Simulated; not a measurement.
The system is P2W.

```
W P
1.0
     4.25000   -1.58400    0.00000
     4.25000    1.58400    0.00000
    -3.66134    0.00000    6.50659
W P
2 4
Direct
  0.15820 0.15820 0.70650
  0.84180 0.84180 0.29350
  0.40120 0.40120 0.60320
  0.59880 0.59880 0.39680
  0.86200 0.86200 0.97590
  0.13800 0.13800 0.02410
```

- Program: an electronic-structure code
- Task: relaxation of cell and atoms
- Functional: PBEsol
- Potentials or basis: built-in PAW
- Cutoff: 420 eV (not typed: the program's choice for these potentials)
- k mesh: 9 × 9 × 4
- Occupations: fermi-dirac, width 0.05 eV
- Spin: no spin polarisation
- Hubbard terms: W d U = 3 eV

At the start: volume 14.60 Å³/atom.

Problem. Where does the relaxation end?

Solution. It ends after 8 steps and the volume is 14.40 Å³/atom (-1.4 %); space group C2/m (No. 12, to 0.05 Å).

Step by step:
```csv
step,energy change (eV),largest force (eV/Å),volume (Å³)
1,0.0000,0.1821,87.60
2,-0.0136,0.0791,86.00
3,-0.0151,0.0580,86.39
4,-0.0161,0.0262,86.40
5,-0.0161,0.0133,86.38
6,-0.0161,0.0084,86.38
7,-0.0162,0.0015,86.39
8,-0.0158,0.0015,86.39
```

Final structure:
```cif
data_structure
_symmetry_space_group_name_H-M 'P 1'
_symmetry_Int_Tables_number 1
_cell_length_a 4.5082
_cell_length_b 4.5082
_cell_length_c 7.4511
_cell_angle_alpha 117.274
_cell_angle_beta 117.274
_cell_angle_gamma 40.840
_cell_volume 86.39
loop_
_atom_site_label
_atom_site_type_symbol
_atom_site_fract_x
_atom_site_fract_y
_atom_site_fract_z
_atom_site_occupancy
W1 W 0.15828 0.15828 0.70649 1
W2 W 0.84172 0.84172 0.29351 1
P1 P 0.39897 0.39897 0.59975 1
P2 P 0.60103 0.60103 0.40025 1
P3 P 0.86177 0.86177 0.97570 1
P4 P 0.13823 0.13823 0.02430 1
```

Caveat: the plane-wave basis is chosen anew once the cell has moved, so the energies of steps on either side of that aren't comparable; U without spin polarisation on a metal has little footing; the PAW data sets come from PBE, with cores solved anew for the run's functional, which leaves a small shift of forces and pressure; the U is typed as a test and isn't derived for this compound.

Run time: the PBEsol+U cell relaxation behind this (6 atoms in its input) needed 53 s (wall time) on 2 threads of Intel Xeon Platinum 8488C (Sapphire Rapids), with a peak memory of 0.73 GiB. The command was `dft run input.yaml --threads 2 --pin off --max-ram 5632MiB --backend cpu --events-out ev --progress --plain --runs-dir out`. The host was shared, and the program was a development build.
